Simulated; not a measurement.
# LuSb2 (C222) in the unnamed code: a series of runs

The runs below take LuSb2 through single point, with PBE.

Program: the unnamed code. These are calculated values, not measurements. Logs are shortened: lines on timing, memory, paths and dates and some standing lists are left out, and cuts for length are marked.

## (1) The crystal as given

The structure is orthorhombic, space group C222 (No. 21). Conventional cell: a = 3.286 Å, b = 6.310 Å, c = 8.629 Å, α = 90.00°, β = 90.00°, γ = 90.00°. Lu (site symmetry 222) is surrounded by 4 Sb at 3.06 Å and 2 Lu at 3.29 Å. Sb (site symmetry 2) is surrounded by 2 Lu at 3.06 Å and 2 Sb at 3.29 Å.

The cell comes from a database or a generator and needn't be the stable form of this composition.

## (2) Single point, PBE

input.yaml

```yaml
crystal:
  lattice:
    - [1.642893, -3.155047, 0.0]
    - [1.642893, 3.155047, 0.0]
    - [0.0, 0.0, 8.628783]
  atoms:
    - { symbol: Lu, position: [0.0, 0.0, 0.0] }
    - { symbol: Sb, position: [0.0, 0.5, 0.288573] }
    - { symbol: Sb, position: [0.5, 0.0, 0.711427] }
hamiltonian:
  xc: pbe
  pseudopotentials: { kind: paw, source: jth }
kpoints:
  mp_grid: { grid: [9, 9, 3] }
scf:
  occupations: { method: fermi_dirac, width: 0.05 }
output:
  forces: true
  stress: true
  eigenvalues: true
```

Potentials or basis: JTH PAW.

On the command line:

```
$ dft run input.yaml --threads 2 --pin off --max-ram 5632MiB --backend cpu --events-out ev --progress --plain --runs-dir out
```

Standard output:

```text
Warning: the checks of this Lu dataset prove no rule for summing its radial tables, as where they were carried onto another mesh than they were made on, and Gregory's rule is taken, under which a leading mesh point left out moves its sums only by what lay on the interval it spanned. That does not make them correct, and they differ from Quantum ESPRESSO's on this file; a re-export a fraction of a mesh step off can move them. hamiltonian.pseudopotentials.radial_quadrature: simpson_from_first_knot sums it by `pw.x`'s rule; on a PAW file no value gives `pw.x`'s numbers. What more to know: hamiltonian.pseudopotentials.radial_quadrature, in the input reference
Warning: the checks of this Sb dataset prove no rule for summing its radial tables, as where they were carried onto another mesh than they were made on, and Gregory's rule is taken, under which a leading mesh point left out moves its sums only by what lay on the interval it spanned. That does not make them correct, and they differ from Quantum ESPRESSO's on this file; a re-export a fraction of a mesh step off can move them. hamiltonian.pseudopotentials.radial_quadrature: simpson_from_first_knot sums it by `pw.x`'s rule; on a PAW file no value gives `pw.x`'s numbers. What more to know: hamiltonian.pseudopotentials.radial_quadrature, in the input reference
Warning: RAYON_NUM_THREADS=2 ignored (pool sized by the plan → 2); use --threads N
Engine: dft, aarch64-unknown-linux-gnu
Pseudopotentials: kind: paw
Pseudopotential: Lu, paw, valence charge 25, recommended cutoff 1290 eV (normal), Lu.paw
Pseudopotential: Sb, paw, valence charge 15, recommended cutoff 1950 eV (normal), Sb.paw
Functional definition: PBE
  parameter kappa = 0.804
  parameter beta = 0.06672455060314922
  exchange = pbe_x(kappa = kappa, mu = beta*pi^2/3)
  correlation = pbe_c(beta = beta)
Crystal: 3 atoms, lattice volume = 89.453 Å³
Basis set: ecut = 1950 eV, 17499 PW (Γ), exchange–correlation on 108×108×250 points (8 copies of the dense FFT grid, shifted against one another)
Bands: 33, of which v1, the nominal top of the filled ones, is band 28 counted from 1 (27 counted from 0)
Symmetry: 4 space group operations
Space group: C222 (ITA 21), of the structure as read, at distance tolerance 4.5e-5 Å
k-points: 50 of 243 (time reversal used)
Non-local potential: Lu, projectors of the file, l = 0: 2, l = 1: 2, l = 2: 2, l = 3: 2
Non-local potential: Sb, projectors of the file, l = 0: 2, l = 1: 2, l = 2: 2
PAW form: soft (Blöchl's): semilocal exchange-correlation on the pseudo side does not see the compensation charge
PAW one-centre angular grid: Lu, 590 points (default); XC on 64 Gauss nodes
PAW one-centre angular grid: Sb, 590 points (default); XC on 64 Gauss nodes
Initial density: superposition of atomic densities (chi_scale 0.1, normalization cell, long waves kept (reshape's long-wave potential 0.58 eV rms))
Initial wavefunctions: pseudopotential atomic-orbital guess
Functional: x = pbe(κ = 0.804, μ = 0.2195149727645171), c = pbe(β = 0.06672455060314922)
SCF iter   1: F=—  HF=-27658.052058 eV  |F-HF|=—  |Δ(HF+E_count)|=         —  Δρ=1.17e-1  dr2=1.29e2  ethr=3.10e-3  ⟨swp⟩=8.5  Hψ=8684  notcnv=0
preconditioner: auto → LDOS  [metal: Δε(μ)=0.006 eV  Ē_g=16.306 eV  σ=0.050 eV  W_gap=0.03  n_scr=28 (ndim 8)  ℏωp=26.9 eV  f_vac=0.016  D(μ)=2.87/eV (n_scr^D=24)  β→1.0]
SCF iter   2: F=—  HF=-27645.091880 eV  |F-HF|=—  |Δ(HF+E_count)|=    1.30e1  Δρ=3.71e-2  dr2=1.32e0  ethr=3.10e-3  ⟨swp⟩=6.0  Hψ=4629  notcnv=0  defer=2
SCF iter   3: F=—  HF=-27645.241079 eV  |F-HF|=—  |Δ(HF+E_count)|=   1.49e-1  Δρ=1.56e-2  dr2=1.39e-1  ethr=2.39e-3  ⟨swp⟩=4.1  Hψ=4092  notcnv=0  defer=28
SCF iter   4: F=—  HF=-27645.349050 eV  |F-HF|=—  |Δ(HF+E_count)|=   1.08e-1  Δρ=1.54e-2  dr2=2.12e-1  ethr=2.52e-4  ⟨swp⟩=6.0  Hψ=5921  notcnv=0  defer=29
SCF iter   5: F=—  HF=-27645.152086 eV  |F-HF|=—  |Δ(HF+E_count)|=   1.97e-1  Δρ=2.61e-3  dr2=5.01e-3  ethr=2.52e-4  ⟨swp⟩=4.0  Hψ=4050  notcnv=0  defer=28
SCF iter   6: F=—  HF=-27645.154551 eV  |F-HF|=—  |Δ(HF+E_count)|=   2.47e-3  Δρ=4.13e-4  dr2=2.41e-4  ethr=9.11e-6  ⟨swp⟩=2.8  Hψ=3147  notcnv=0  defer=28
SCF iter   7: F=—  HF=-27645.154612 eV  |F-HF|=—  |Δ(HF+E_count)|=   6.10e-5  Δρ=1.02e-4  dr2=6.88e-6  ethr=4.39e-7  ⟨swp⟩=2.3  Hψ=3034  notcnv=0  defer=28
SCF iter   8: F=—  HF=-27645.154607 eV  |F-HF|=—  |Δ(HF+E_count)|=   4.99e-6  Δρ=2.87e-5  dr2=1.46e-6  ethr=1.25e-8  ⟨swp⟩=2.9  Hψ=3113  notcnv=0  defer=28
SCF iter   9: F=-27645.154607 eV  HF=-27645.154607 eV  |F-HF|=1.37e-8  |Δ(HF+E_count)|=   3.77e-7  Δρ=5.92e-6  dr2=2.34e-8  ethr=1.82e-10  ⟨swp⟩=10.5  Hψ=10766  notcnv=0
SCF 1 converged in 9 iterations: F = -27645.154607 eV  dr2 = 2.34e-8
SCF converged after 9 iterations
Free energy (F): -27645.154607 eV
Harris-Foulkes:  -27645.154607 eV  (|F-HF|=1.37e-8)
Internal energy: -27645.137700 eV  (E = F + TS)
E sigma→0 (E₀):  -27645.146153 eV
Entropy (-TS):   -0.016907 eV (-5.636 meV/atom)
Fermi energy:    11.832557 eV
--- Per-component energies (eV) ---
  E_band       = -317.583594
  E_kinetic    = 611.732330
  E_local      = -9873.368033  (includes V_loc(G=0)·N_el)
  E_nonlocal   = -451.859119
  E_hartree    = 4033.296283
  E_xc         = -279.924069
  E_vxc        = -343.190902  (∫ρ·V_xc dr)
  E_paw        = -15473.633269  (= ΣΔE_a)
  E_vpaw       = 1672.511872  (= ΣTr[D̂ρ^β])
  E_aug_tail   = 0.000075  (compensation charges beyond the density's cutoff)
  E_ewald      = -6211.381898
  E_smearing   = -0.016907  (= −TS)
  E_closure    = -0.000000  (closes the sum)
  Σ components = -27645.154607   (vs F -27645.154607, Δ=0.00e0)
--- Forces (eV/Å), atoms counted from 1 ---
  atom   1  Lu    -0.00000000     0.00000000     0.00000000
  atom   2  Sb    -0.00000000    -0.00000000    -0.00818656
  atom   3  Sb    -0.00000000     0.00000000     0.00818656
  max |Σ_I F_I| component: 4.06e-16 eV/Å
--- Stress (GPa, compression-positive) ---
        0.487074      -0.000000      -0.000000
       -0.000000      -1.492961       0.000000
       -0.000000       0.000000      -0.155322
  P = ⅓ Tr σ = -0.3871 GPa (-3.871 kbar)
--- Band table (eV; the first three rows and the last of 50) ---
  k-point 0: bands = ["-44.3527", "-16.9479", "-16.9462", "-16.9118", "-16.9105", "-16.8047", "-16.8030", "-16.7955", "-16.7903", "-16.7877", "-16.7855", "-15.0762", "-14.8580", "-14.7867", "0.8175", "1.5501", "6.7197", "6.9323", "6.9598", "6.9803", "7.0058", "7.0064", "7.0085", "7.0416", "10.6731", "10.9469", "13.5212", "14.1222", "14.9078", "15.0002", "16.6678", "16.6749", "16.7472"]
  k-point 1: bands = ["-44.3527", "-16.9477", "-16.9463", "-16.9121", "-16.9102", "-16.8048", "-16.8030", "-16.7942", "-16.7916", "-16.7893", "-16.7839", "-15.0762", "-14.8580", "-14.7867", "0.9722", "1.3336", "6.9323", "6.9587", "6.9743", "6.9877", "7.0064", "7.0085", "7.0416", "7.2948", "9.1000", "12.0648", "13.5336", "14.0576", "14.9763", "15.0176", "16.4408", "16.9237", "17.0867"]
  k-point 2: bands = ["-44.3497", "-16.9391", "-16.9372", "-16.9133", "-16.9110", "-16.8065", "-16.8047", "-16.7985", "-16.7931", "-16.7843", "-16.7822", "-15.0665", "-14.8742", "-14.8368", "1.0314", "1.7396", "6.9311", "6.9397", "6.9648", "6.9830", "6.9992", "7.0054", "7.0299", "7.0660", "10.7473", "11.2106", "13.4219", "13.7721", "14.3369", "14.5021", "15.5086", "15.9867", "16.5913"]
  k-point 49: bands = ["-44.3401", "-16.9491", "-16.9486", "-16.8792", "-16.8787", "-16.8298", "-16.8163", "-16.8025", "-16.7961", "-16.7630", "-16.7587", "-15.1539", "-15.0112", "-14.8384", "2.9901", "3.3737", "6.9516", "6.9733", "6.9803", "6.9890", "6.9950", "7.0117", "7.0131", "7.4303", "8.0189", "9.5770", "10.6833", "11.3206", "14.2864", "14.9408", "15.3523", "15.6271", "16.6055"]
```

It took 80 s on 2 threads of Arm Neoverse V1, shared host; peak memory 1.5 GiB.

Results:

```
Free energy            : -27645.1546 eV
Pressure               : -0.4 GPa
Largest force          : 0.008 eV/Å
Band gap on the k mesh : none (metal or under the smearing width)
```

Forces on the atoms (eV/Å):
```
Lu   0.000  0.000  0.000
Sb   0.000  0.000 -0.008
Sb   0.000  0.000  0.008
```

Stress tensor (GPa, compression positive):
```
 0.49  0.00  0.00
 0.00 -1.49  0.00
 0.00  0.00 -0.16
```

The run has no spin-orbit coupling, so splittings on Lu, Sb are missing.

## (3) Single point, PBE

input.yaml, as its differences from that of step 2:

```diff
@@ -11,3 +11,3 @@
   xc: pbe
-  pseudopotentials: { kind: paw, source: jth }
+  pseudopotentials: { kind: nc, accuracy: standard }
 kpoints:
```

Potentials or basis: PseudoDojo standard (PBE files).

On the command line:

```
$ dft run input.yaml --threads 2 --pin off --max-ram 5632MiB --backend cpu --events-out ev --progress --plain --runs-dir out
```

Standard output:

```text
Warning: RAYON_NUM_THREADS=2 ignored (pool sized by the plan → 2); use --threads N
[... 1 set-up line as earlier in the session ...]
Pseudopotentials: kind: nc
Pseudopotential: Lu, nc, valence charge 25, recommended cutoff 1360.569312 eV (normal), Lu.nc.paw (PseudoDojo's, or run here from an input of PseudoDojo's; its table is named by hamiltonian.pseudopotentials.accuracy)
Pseudopotential: Sb, nc, valence charge 15, recommended cutoff 1088.45545 eV (normal), Sb.nc.paw (PseudoDojo's, or run here from an input of PseudoDojo's; its table is named by hamiltonian.pseudopotentials.accuracy)
[... 5 set-up lines as earlier in the session ...]
Crystal: 3 atoms, lattice volume = 89.453 Å³
Basis set: ecut = 1360.569312 eV, 10173 PW (Γ), exchange–correlation on 90×90×216 points (8 copies of the dense FFT grid, shifted against one another)
Bands: 33, of which v1, the nominal top of the filled ones, is band 28 counted from 1 (27 counted from 0)
[... 2 set-up lines as earlier in the session ...]
k-points: 50 of 243 (time reversal used)
[... 1 set-up line as earlier in the session ...]
Non-local potential: Sb, projectors of the file, l = 0: 2, l = 1: 2, l = 2: 2, l = 3: 2
Initial density: superposition of atomic densities (chi_scale 0.1, normalization cell, long waves kept (reshape's long-wave potential 0.57 eV rms))
[... 2 set-up lines as earlier in the session ...]
SCF iter   1: F=—  HF=-11670.511140 eV  |F-HF|=—  |Δ(HF+E_count)|=         —  Δρ=1.28e-1  dr2=1.37e2  ethr=3.10e-3  ⟨swp⟩=6.8  Hψ=6778  notcnv=0
preconditioner: auto → LDOS  [metal: Δε(μ)=0.016 eV  Ē_g=16.869 eV  σ=0.050 eV  W_gap=0.08  n_scr=28 (ndim 8)  ℏωp=26.9 eV  f_vac=0.016  D(μ)=2.82/eV (n_scr^D=24)  β→1.0]
SCF iter   2: F=—  HF=-11656.693865 eV  |F-HF|=—  |Δ(HF+E_count)|=    1.38e1  Δρ=3.35e-2  dr2=8.14e-1  ethr=3.10e-3  ⟨swp⟩=5.3  Hψ=4501  notcnv=0  defer=1
SCF iter   3: F=—  HF=-11656.657026 eV  |F-HF|=—  |Δ(HF+E_count)|=   3.68e-2  Δρ=9.23e-3  dr2=6.32e-2  ethr=1.48e-3  ⟨swp⟩=3.3  Hψ=3265  notcnv=0  defer=27
SCF iter   4: F=—  HF=-11656.644003 eV  |F-HF|=—  |Δ(HF+E_count)|=   1.30e-2  Δρ=3.05e-3  dr2=4.46e-3  ethr=1.15e-4  ⟨swp⟩=3.2  Hψ=3508  notcnv=0  defer=28
SCF iter   5: F=—  HF=-11656.642624 eV  |F-HF|=—  |Δ(HF+E_count)|=   1.38e-3  Δρ=6.64e-4  dr2=1.77e-4  ethr=8.11e-6  ⟨swp⟩=2.0  Hψ=2963  notcnv=0  defer=28
SCF iter   6: F=—  HF=-11656.642626 eV  |F-HF|=—  |Δ(HF+E_count)|=   2.57e-6  Δρ=1.38e-4  dr2=1.06e-5  ethr=3.22e-7  ⟨swp⟩=2.0  Hψ=2913  notcnv=0  defer=28
SCF iter   7: F=—  HF=-11656.642681 eV  |F-HF|=—  |Δ(HF+E_count)|=   5.41e-5  Δρ=3.91e-5  dr2=6.84e-7  ethr=1.93e-8  ⟨swp⟩=2.0  Hψ=2953  notcnv=0  defer=28
SCF iter   8: F=-11656.642680 eV  HF=-11656.642680 eV  |F-HF|=2.65e-8  |Δ(HF+E_count)|=   1.56e-7  Δρ=6.82e-6  dr2=5.25e-8  ethr=1.82e-10  ⟨swp⟩=11.0  Hψ=10675  notcnv=0
SCF 1 converged in 8 iterations: F = -11656.642680 eV  dr2 = 5.25e-8
SCF converged after 8 iterations
Free energy (F): -11656.642680 eV
Harris-Foulkes:  -11656.642680 eV  (|F-HF|=2.65e-8)
Internal energy: -11656.625456 eV  (E = F + TS)
E sigma→0 (E₀):  -11656.634068 eV
Entropy (-TS):   -0.017224 eV (-5.741 meV/atom)
Fermi energy:    11.387716 eV
--- Per-component energies (eV) ---
  E_band       = -341.826159
  E_kinetic    = 7083.708126
  E_local      = -10620.524397  (includes V_loc(G=0)·N_el)
  E_nonlocal   = -4087.168837
  E_hartree    = 4423.598072
  E_xc         = -2244.856521
  E_vxc        = -1565.050756  (∫ρ·V_xc dr)
  E_ewald      = -6211.381898
  E_smearing   = -0.017224  (= −TS)
  E_closure    = -0.000000  (closes the sum)
  Σ components = -11656.642680   (vs F -11656.642680, Δ=0.00e0)
--- Forces (eV/Å), atoms counted from 1 ---
  atom   1  Lu     0.00000000     0.00000000    -0.00000000
  atom   2  Sb    -0.00000000    -0.00000000    -0.00618711
  atom   3  Sb    -0.00000000     0.00000000     0.00618711
  max |Σ_I F_I| component: 4.05e-16 eV/Å
--- Stress (GPa, compression-positive) ---
        0.414936      -0.000000      -0.000000
       -0.000000      -1.466017       0.000000
       -0.000000       0.000000      -0.226975
  P = ⅓ Tr σ = -0.4260 GPa (-4.260 kbar)
--- Band table (eV; the first three rows and the last of 50) ---
  k-point 0: bands = ["-44.8484", "-17.3955", "-17.3938", "-17.3585", "-17.3572", "-17.2643", "-17.2614", "-17.2561", "-17.2529", "-17.2518", "-17.2509", "-15.5509", "-15.3390", "-15.2769", "0.3786", "1.1219", "6.2797", "6.5202", "6.5565", "6.5901", "6.6068", "6.6085", "6.6185", "6.6306", "10.2696", "10.4972", "13.0616", "13.6765", "14.4457", "14.5410", "16.1994", "16.2243", "16.2993"]
  k-point 1: bands = ["-44.8484", "-17.3953", "-17.3940", "-17.3588", "-17.3569", "-17.2636", "-17.2622", "-17.2551", "-17.2546", "-17.2527", "-17.2492", "-15.5509", "-15.3390", "-15.2769", "0.5350", "0.9021", "6.5202", "6.5560", "6.5811", "6.5936", "6.6068", "6.6185", "6.6306", "6.8551", "8.6830", "11.6206", "13.0745", "13.6122", "14.5161", "14.5547", "15.9962", "16.4450", "16.6228"]
  k-point 2: bands = ["-44.8454", "-17.3866", "-17.3848", "-17.3599", "-17.3579", "-17.2652", "-17.2629", "-17.2594", "-17.2555", "-17.2494", "-17.2475", "-15.5412", "-15.3562", "-15.3257", "0.5928", "1.3110", "6.5132", "6.5278", "6.5617", "6.5926", "6.5989", "6.6157", "6.6201", "6.6492", "10.3389", "10.7623", "12.9551", "13.3261", "13.8646", "14.0389", "15.0504", "15.5366", "16.1281"]
  k-point 49: bands = ["-44.8358", "-17.3970", "-17.3965", "-17.3259", "-17.3255", "-17.2928", "-17.2768", "-17.2596", "-17.2554", "-17.2280", "-17.2237", "-15.6340", "-15.4861", "-15.3287", "2.5509", "2.9348", "6.5472", "6.5718", "6.5732", "6.5909", "6.6008", "6.6091", "6.6185", "6.9925", "7.5907", "9.1502", "10.2604", "10.9024", "13.8511", "14.4674", "14.9047", "15.1975", "16.1545"]
```

Wall time 35 s (2 threads of Arm Neoverse V1, shared host); peak memory 0.85 GiB.

What came out:

* Free energy: -11656.6427 eV
* Pressure: -0.4 GPa
* Largest force: 0.006 eV/Å
* Band gap on the k mesh: none (metal or under the smearing width)

Forces on the atoms (eV/Å):
```
Lu   0.000  0.000  0.000
Sb   0.000  0.000 -0.006
Sb   0.000  0.000  0.006
```

Levels at points of the mesh, in eV from the Fermi level:
```csv
k point,band 26,band 27,band 28,band 29,band 30,band 31
"(0.00, 0.00, 0.00)",-0.89,1.67,2.29,3.06,3.15,4.81
```

## (4) Single point, PBE

input.yaml, as its differences from that of step 3:

```diff
@@ -11,3 +11,3 @@
   xc: pbe
-  pseudopotentials: { kind: nc, accuracy: standard }
+  pseudopotentials: { kind: nc, accuracy: stringent }
 kpoints:
@@ -20 +20,5 @@
   eigenvalues: true
+  write_density: true
+  write_potential: true
+  elf: true
+  volumetric_format: npy
```

Potentials or basis: PseudoDojo stringent (PBE files).

On the command line:

```
$ dft run input.yaml --threads 2 --pin off --max-ram 5632MiB --backend cpu --events-out ev --progress --plain --runs-dir out
```

Run time: 61 s. Hardware: 2 threads of Arm Neoverse V1, shared host; peak memory 0.96 GiB.

The run converged. Its results:

| Quantity | Value |
| --- | --- |
| Free energy | -20474.5859 eV |
| Pressure | -0.3 GPa |
| Largest force | 0.006 eV/Å |
| Band gap on the k mesh | none (metal or under the smearing width) |

Forces on the atoms (eV/Å):
```
Lu   0.000  0.000  0.000
Sb   0.000  0.000 -0.006
Sb   0.000  0.000  0.006
```

Stress tensor (GPa, compression positive):
```
 0.54  0.00  0.00
 0.00 -1.37  0.00
 0.00  0.00 -0.16
```

Levels at points of the mesh, in eV from the Fermi level:
| k point | band 33 | band 34 | band 35 | band 36 | band 37 | band 38 | band 39 | band 40 |
| --- | --- | --- | --- | --- | --- | --- | --- | --- |
| (0.00, 0.00, 0.00) | -1.13 | -0.89 | 1.67 | 2.29 | 3.06 | 3.16 | 4.82 | 4.85 |

Spin-orbit coupling is left out, which matters for the levels of Lu, Sb.

(Part 1 of 2 ends here.)
